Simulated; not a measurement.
# Al$_{2}$O$_{3}$: opening a crack plane

Al$_{2}$O$_{3}$, R-3c, a = 4.809 Å, c = 13.123 Å. The program: PBE, PAW, 420 eV, Γ-centred 6×6×3 mesh on 20 atoms, Gaussian smearing 0.05 eV; no spin polarisation. One cut on (001) per cell of 20 atoms is opened rigidly by x, between planes of Al and O that stand 0.85 Å apart; y is the energy per area (20.026 Å², 1 eV/Å² = 16.02 J/m²).

```tsv
x (Å)	y (J/m²)
0.00	0.000
0.25	0.780
0.50	?
1.00	7.387
1.50	10.504
2.00	11.557
3.00	12.192
6.00	12.515
```

Q: Fit the universal binding curve y = W[1 − (1 + x/l) e^(−x/l)] to the other rows, give the peak stress, and predict the missing value.

A: Least squares gives W = 12.6 J/m² and l = 0.491 Å. The stress dy/dx peaks at x = l with W/(e l) = 94.4 GPa, for rigid faces. At x = 0.50: x/l = 1.018, y = 3.414 J/m². The run gave 2.658 J/m², so the fit is 0.756 J/m² too high, 6 % of the span of the series, against an rms of 0.242 J/m² on the fitted rows. One length l has to serve both the bottom of the well and the tail, and here they ask for different ones.

Separating the faces costs about 12.5 J/m² because this cut breaks strong, largely ionic Al–O bonds and leaves an oxygen-terminated face opposite an aluminium-rich one. Corundum parts far more cheaply on (001) between the two neighbouring Al planes, where both faces keep a stoichiometric, nonpolar termination. The value therefore describes a costly polar separation, not the basal cleavage energy of alumina.

Most of the energy is spent by 2.00 Å, as orbital overlap and short-range Madelung attraction are lost. The slower rise beyond that probably reflects residual electrostatic attraction between unlike faces, which a single exponential length describes poorly.

The fitted curve is too stiff at small opening, and its peak stress is not an upper bound: the mean slope between 0.50 and 1.00 Å already slightly exceeds it, so the true maximum is at least as high and probably lies at a larger opening than l. Even so, this is an ideal strength for uniform separation, not the stress at which a real crystal containing flaws would fracture.

Timing: 9 of the runs behind this (PBE single point; inputs of 20 atoms) took 8.3 to 76 s of wall time each (median 34 s), on 2 threads of AMD EPYC 7R43 (Zen 3). Launch command: `dft run input.yaml --threads 2 --pin off --max-ram 5120MiB --backend cpu --events-out ev --progress --plain --runs-dir out`. The hosts were shared, so the times are rough. The program was a development build.
